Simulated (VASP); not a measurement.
A run of VASP 6.6.1 is set up as follows.

Contents of INCAR:

```
PREC     = Accurate       # precision mode
ENCUT    = 600            # plane-wave cutoff, eV
EDIFF    = 1E-7           # SCF threshold, eV
ISMEAR   = -1             # smearing method
SIGMA    = 0.05           # smearing width, eV
LREAL    = Auto         
LASPH    = True           # aspherical terms in the spheres
NELM     = 80             # most SCF steps
ALGO     = Fast           # electronic algorithm
ISIF     = 3              # what is computed and relaxed
LWAVE    = False          # write WAVECAR
LCHARG   = False          # write CHGCAR
GGA      = PS             # functional
IBRION   = 2              # ionic algorithm
NSW      = 40             # ionic steps
EDIFFG   = -0.01          # ionic threshold
PSTRESS  = 0
```

KPOINTS

```
regular mesh
0
Gamma
  11 11 11
```

POSCAR

```
CuO
1.0
    0.0000000000      2.1165600000      2.1165600000
    2.1165600000      0.0000000000      2.1165600000
    2.1165600000      2.1165600000      0.0000000000
Cu O
1 1
Direct
    0.0294977200      0.0281008700      0.9080259900
    0.4705022800      0.4718991300      0.5919740100
```

Potentials or basis: VASP PAW PBE potentials, release 64 (Cu, O).

The run is started by

```sh
$ cat potpaw_PBE.64/Cu/POTCAR potpaw_PBE.64/O/POTCAR > POTCAR
$ mpirun -np 1 vasp_std > vasp.out
```

Estimate the space group after relaxing (to 0.05 Å).

Fm-3m (No. 225).

Estimate the relaxed cell.

a = 2.951 Å, b = 2.953 Å, c = 2.957 Å, α = 59.96°, β = 60.03°, γ = 60.07°.

Estimate the band gap on the k mesh.

none (metal or under the smearing width).

Estimate the relaxed volume.

9.11 Å³/atom.

Stress tensor (GPa, compression positive):
```
-0.08 -0.02  0.04
-0.02  0.02  0.04
 0.04  0.04  0.11
```

Caveat: the PAW data sets were made with another functional, which shifts forces and pressure a little; an odd number of electrons without spin polarisation forces a metal; a magnetic or distorted state may lie lower; the run has no spin polarisation; semilocal functionals often make such compounds metallic where correlation or magnetic order opens a gap, which also shifts bond lengths. With open d or f shells a metallic result of PBEsol can be an artefact of self-interaction; +U or a hybrid may open a gap.

The PBEsol cell relaxation behind this (2 atoms in its input) took 22 min (wall time) on one MPI rank of Intel Xeon 6975P-C (Granite Rapids). The host was shared with other jobs, which can slow a run.
